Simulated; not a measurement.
How far is PAW off for Hg?

```xyz
1
Lattice="2.1243 -2.6726 0.0000 2.1243 2.6726 0.0000 -2.1151 0.0000 2.8922" Properties=species:S:1:pos:R:3 pbc="T T T"
Hg    0.0000    0.0000    0.0000
```

The cell is the one relaxed in the Materials Project (mp-1181096), not relaxed further here; entries there can be hypothetical.

Spin–orbit coupling is left out, though it moves levels of the heavy atoms by tenths of an eV or more.

Levels of theory: DFT, r2SCAN, PAW with the program's default frozen-core files, scalar-relativistic; DFT, r2SCAN, all-electron PAW with datasets made for the crystal, scalar-relativistic; DFT, r2SCAN, all-electron LAPW, scalar-relativistic.

For PAW: a Γ-centred 14×14×14 k mesh, Fermi–Dirac smearing of 0.08 eV, cutoff 500 eV, no spin polarisation; the PAW files were made with PBE, and the program remakes their frozen cores for this functional. The crystal-made all-electron datasets (AE datasets) take a cutoff of 260 eV at this cell. LAPW targets a basis error of 0.25 meV/atom. The runs share mesh, smearing and spin set-up. Plane-wave (PAW) pressures include the program's estimate of the Pulay term.

Stress and pressure are positive in compression.

No spin–orbit coupling: at heavy atoms the gradients can be off by tens of per cent for that reason.

In a metal, gradients converge slowly with the k mesh: the values move by tens of per cent from one mesh to another, at times in sign, so only the comparison on one mesh counts.

Levels count from the Fermi level.

```tsv
quantity	PAW	AE datasets	LAPW
pressure (GPa)	-1.73	-1.72	-1.72
stress xx (GPa)	-1.75	-1.74	-1.74
stress yy (GPa)	-1.45	-1.44	-1.44
stress zz (GPa)	-1.98	-1.97	-1.97
highest filled level at Γ (eV)	-6.267	-6.267	-6.267
lowest empty level at Γ (eV)	11.996	11.991	11.991
highest filled level at A (eV)	-0.261	-0.261	-0.261
lowest empty level at A (eV)	7.806	7.805	7.805
field gradient Vzz at Hg (10²¹ V/m²)	2.92	2.91	–
```

Cost: 3 timed runs behind this needed 94 s to 2.9 min of wall time each, on one thread (processor not recorded). Launch command: `dft run input.yaml --threads 1 --pin off --max-ram 2048MiB --backend cpu --events-out ev --progress --plain --runs-dir out`. The program was a development build.
